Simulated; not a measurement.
# Equation of state of BeTe

Space group F-43m (No. 216). a = 5.663 Å, b = 5.663 Å, c = 5.663 Å, α = 90.00°, β = 90.00°, γ = 90.00°
```
atom  site  symmetry       x       y       z
  Be    4a      -43m  0.0000  0.0000  0.0000
  Te    4d      -43m  0.2500  0.2500  0.7500
```

The runs use the primitive cell with vectors (0.000, 2.831, 2.831), (2.831, 0.000, 2.831), (2.831, 2.831, 0.000) Å, to which the k mesh refers.

Symmetry: F-43m, No. 216, cubic system. Conventional cell: a = 5.663 Å, b = 5.663 Å, c = 5.663 Å, α = 90.00°, β = 90.00°, γ = 90.00°. Around Be (site symmetry -43m) lie 4 Te at 2.45 Å. Te (site symmetry -43m) has 4 Be at 2.45 Å as nearest neighbours.

The cell is the one relaxed in the Materials Project (mp-252), not relaxed further here; entries there can be hypothetical.

Spin–orbit coupling is left out, though it moves levels of the heavy atoms by tenths of an eV or more.

Methods: DFT, r2SCAN, all-electron LAPW, scalar-relativistic; DFT, r2SCAN, PAW with the program's default frozen-core files, scalar-relativistic.

For LAPW: a Γ-centred 8×8×8 k mesh, Fermi–Dirac smearing of 0.02 eV, basis error target 1 meV/atom, no spin polarisation. PAW takes a cutoff of 500 eV at this cell (files made with PBE, cores remade for this functional). The runs share mesh, smearing and spin set-up. Plane-wave (PAW) pressures include the program's estimate of the Pulay term.

The cell above is scaled evenly, with fractional coordinates and shape held.

```json
{"V/V(cell)": "0.9600", "V (Å³/atom)": "21.792", "P, LAPW (GPa)": "?", "P, PAW (GPa)": "?", "gap on the k mesh, LAPW (eV)": "?", "free energy over the lowest listed, PAW (meV/atom)": "?"}
{"V/V(cell)": "0.9800", "V (Å³/atom)": "22.246", "P, LAPW (GPa)": "1.08", "P, PAW (GPa)": "1.05", "gap on the k mesh, LAPW (eV)": "2.33", "free energy over the lowest listed, PAW (meV/atom)": "1.2"}
{"V/V(cell)": "1.0000", "V (Å³/atom)": "22.700", "P, LAPW (GPa)": "-0.15", "P, PAW (GPa)": "-0.18", "gap on the k mesh, LAPW (eV)": "2.38", "free energy over the lowest listed, PAW (meV/atom)": "0.0"}
{"V/V(cell)": "1.0200", "V (Å³/atom)": "23.154", "P, LAPW (GPa)": "-1.27", "P, PAW (GPa)": "-1.29", "gap on the k mesh, LAPW (eV)": "2.43", "free energy over the lowest listed, PAW (meV/atom)": "2.1"}
{"V/V(cell)": "1.0400", "V (Å³/atom)": "23.608", "P, LAPW (GPa)": "-2.28", "P, PAW (GPa)": "-2.30", "gap on the k mesh, LAPW (eV)": "2.47", "free energy over the lowest listed, PAW (meV/atom)": "7.2"}
```

**Question.** Fill in the row V/V(cell) = 0.9600.

**Answer.** P, LAPW (GPa) = 2.44, P, PAW (GPa) = 2.41, gap on the k mesh, LAPW (eV) = 2.28, free energy over the lowest listed, PAW (meV/atom) = 6.1.

**Question.** What do Birch–Murnaghan fits to the pressures give?

**Answer.** LAPW: V0 = 22.64 Å³/atom, B0 = 59 GPa, B0′ = 3.9; PAW: V0 = 22.63 Å³/atom, B0 = 59 GPa, B0′ = 3.9.

PAW's V0 lies -0.04 % from the all-electron value and its B0 0.1 %. Symmetry fixes shape and coordinates here, so this is the relaxed modulus.

Time and hardware: 10 timed runs behind this (inputs of 2 atoms) took 5.6 to 27 s of wall time each (median 8.9 s), on one thread (processor not recorded). The program was a development build.
